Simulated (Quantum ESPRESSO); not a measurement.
**Ta3W4: work function with PBE**

Slab: Ta3W4, a slab with vacuum.

```
CELL_PARAMETERS angstrom
2.81563 0.00000 0.00000
-0.96495 2.64512 0.00000
0.00000 0.00000 28.56420
ATOMIC_POSITIONS crystal
W 0.50000 0.50000 0.26257
Ta 0.00000 0.00000 0.34171
W 0.50000 0.50000 0.42086
Ta 0.00000 0.00000 0.50000
W 0.50000 0.50000 0.57914
Ta 0.00000 0.00000 0.65829
W 0.50000 0.50000 0.73743
```

```json
{"Program": "Quantum ESPRESSO 7.5", "Task": "work function", "Functional": "PBE", "Potentials or basis": "PseudoDojo 0.4.1 SR PBE standard", "Cutoff": "1007 eV", "Density cutoff": "4027 eV", "k mesh": "8 × 8 × 1", "Occupations": "fermi-dirac, width 0.05 eV", "Spin": "no spin polarisation", "Boundary across the vacuum": "none", "Mixing mode": "local-TF", "Mixing beta": "0.3", "Most SCF iterations": "150", "SCF threshold": "7e-09 Ry"}
```

```json
{
 "Largest force": "0.570 eV/Å",
 "Band gap on the k mesh": "none (metal or under the smearing width)",
 "Work function of the upper face": "4.84 eV",
 "Work function of the lower face": "4.84 eV"
}
```

Forces on the atoms (eV/Å):
```
W    0.000  0.000  0.340
Ta   0.000  0.000 -0.570
W    0.000  0.000  0.035
Ta   0.000  0.000  0.000
W    0.000  0.000 -0.035
Ta   0.000  0.000  0.570
W    0.000  0.000 -0.340
```

Levels at points of the mesh, in eV from the Fermi level:
```tsv
k point	band 45	band 46	band 47	band 48	band 49	band 50
(0.00, 0.00, 0.00)	-0.13	-0.07	-0.04	0.08	0.14	0.49
(0.00, -0.50, 0.00)	-0.32	0.12	0.82	1.03	1.34	2.24
(-0.50, 0.00, 0.00)	-0.32	0.12	0.82	1.03	1.34	2.24
(-0.50, -0.50, 0.00)	0.17	0.77	1.23	1.63	1.94	2.08
```

It took 7.5 min on 2 MPI ranks on AMD EPYC 7R43 64-Core Processor (Zen 3), on a shared host, peak memory 0.98 GiB a rank.

Spin-orbit coupling is left out, which matters for the levels of Ta, W.
